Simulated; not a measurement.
## Pressure against volume: Ba

```cif
data_structure
_symmetry_space_group_name_H-M 'Fm-3m'
_symmetry_Int_Tables_number 225
_cell_length_a 6.4653
_cell_length_b 6.4653
_cell_length_c 6.4653
_cell_angle_alpha 90.000
_cell_angle_beta 90.000
_cell_angle_gamma 90.000
_cell_volume 270.25
loop_
_atom_site_label
_atom_site_type_symbol
_atom_site_symmetry_multiplicity
_atom_site_Wyckoff_symbol
_atom_site_fract_x
_atom_site_fract_y
_atom_site_fract_z
_atom_site_occupancy
Ba1 Ba 4 a 0.00000 0.00000 0.00000 1
```

The runs use the primitive cell with vectors (0.000, 3.233, 3.233), (3.233, 0.000, 3.233), (3.233, 3.233, 0.000) Å, to which the k mesh refers.

Structure from Materials Project entry mp-10679 (possibly hypothetical), not relaxed further.

Spin–orbit coupling is left out, though it moves levels of the heavy atoms by tenths of an eV or more.

All numbers are computed: DFT, r2SCAN, all-electron LAPW, scalar-relativistic; DFT, r2SCAN, PAW with the program's default frozen-core files, scalar-relativistic.

For LAPW: a Γ-centred 9×9×9 k mesh, Fermi–Dirac smearing of 0.05 eV, basis error target 0.25 meV/atom, no spin polarisation. PAW takes a cutoff of 500 eV at this cell (files made with PBE, cores remade for this functional). The runs share mesh, smearing and spin set-up. Plane-wave (PAW) pressures include the program's estimate of the Pulay term.

The cell above is scaled evenly, with fractional coordinates and shape held.

Task: Estimate the equilibrium volume and bulk modulus that all-electron LAPW gives for this fixed shape.

Result: V0 = 66.73 Å³/atom, B0 = 7 GPa, B0′ = 2.9, from a third-order Birch–Murnaghan fit to these pressures:
| V/V(cell) | V (Å³/atom) | P, LAPW (GPa) | P, PAW (GPa) |
| --- | --- | --- | --- |
| 0.9500 | 64.185 | 0.30 | 0.30 |
| 0.9750 | 65.874 | 0.10 | 0.10 |
| 1.0000 | 67.563 | -0.09 | -0.09 |
| 1.0250 | 69.253 | -0.26 | -0.26 |
| 1.0500 | 70.942 | -0.41 | -0.41 |

PAW's V0 lies 0.01 % from the all-electron value and its B0 0.0 %. Symmetry fixes shape and coordinates here, so this is the relaxed modulus.

Run times: 10 timed runs behind this needed 4.4 to 12 s of wall time each (median 6.2 s), on one thread (processor not recorded). Launch command: `dft run input.yaml --threads 1 --pin off --max-ram 2048MiB --backend cpu --events-out ev --progress --plain --runs-dir out`. The program was a development build.
